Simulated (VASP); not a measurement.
**SiTe2: single point with BEEF-vdW**

Crystal: SiTe2.

```xyz
3
Lattice="3.8005 0.0000 0.0000 -1.9002 3.2913 0.0000 0.0000 0.0000 7.0791" Properties=species:S:1:pos:R:3 pbc="T T T"
Te    1.8966    1.0868    1.6057
Te    0.0164    2.1986    5.4735
Si    0.0042   -0.0129   -0.0020
```

The cell comes from a database or a generator and needn't be the stable form of this composition.

The cell isn't the ideal one: atoms moved at random, drawn with an rms of 0.02 Å.

```json
{
 "Program": "VASP 6.6.1",
 "Task": "single point",
 "Functional": "BEEF-vdW",
 "Potentials or basis": "VASP PAW PBE potentials, release 54 (Te, Si)",
 "Cutoff": "520 eV",
 "k mesh": "8 × 8 × 4",
 "Occupations": "gaussian, width 0.05 eV",
 "Spin": "no spin polarisation"
}
```

```
Pressure               : 1.0 GPa
Largest force          : 0.320 eV/Å
Band gap on the k mesh : none (metal or under the smearing width)
```

Forces on the atoms (eV/Å):
```
Te   0.027  0.003  0.293
Te  -0.038 -0.044 -0.314
Si   0.012  0.041  0.021
```

Stress tensor (GPa, compression positive):
```
0.81 0.08 0.17
0.08 0.69 0.12
0.17 0.12 1.64
```

Levels at points of the mesh, in eV from the Fermi level:
```csv
k point,band 5,band 6,band 7,band 8,band 9,band 10,band 11,band 12
"(0.00, 0.00, 0.00)",-0.73,-0.64,-0.10,-0.10,0.97,3.16,3.24,3.34
"(0.50, 0.00, 0.00)",-3.24,-2.84,-1.67,-0.46,-0.12,2.90,4.02,4.20
"(0.00, 0.50, 0.00)",-3.20,-2.86,-1.73,-0.47,-0.12,2.88,4.08,4.20
"(0.50, 0.50, 0.00)",-3.20,-2.85,-1.72,-0.47,-0.12,2.88,4.07,4.21
"(0.00, 0.00, 0.50)",-0.75,-0.66,-0.05,-0.04,1.76,2.99,3.11,3.20
"(0.50, 0.00, 0.50)",-2.79,-2.67,-1.21,-0.62,-0.61,2.72,3.69,4.09
"(0.00, 0.50, 0.50)",-2.81,-2.64,-1.22,-0.66,-0.61,2.70,3.70,4.03
"(0.50, 0.50, 0.50)",-2.81,-2.64,-1.22,-0.66,-0.60,2.71,3.70,4.03
```

Wall time 2.3 min on 1 thread of Intel(R) Xeon(R) Platinum 8488C (Sapphire Rapids), with other jobs on the host, peak memory 0.54 GiB.

Caveat: the PAW data sets were made with another functional, which shifts forces and pressure a little. Spin-orbit coupling is left out, which matters for the levels of Te.
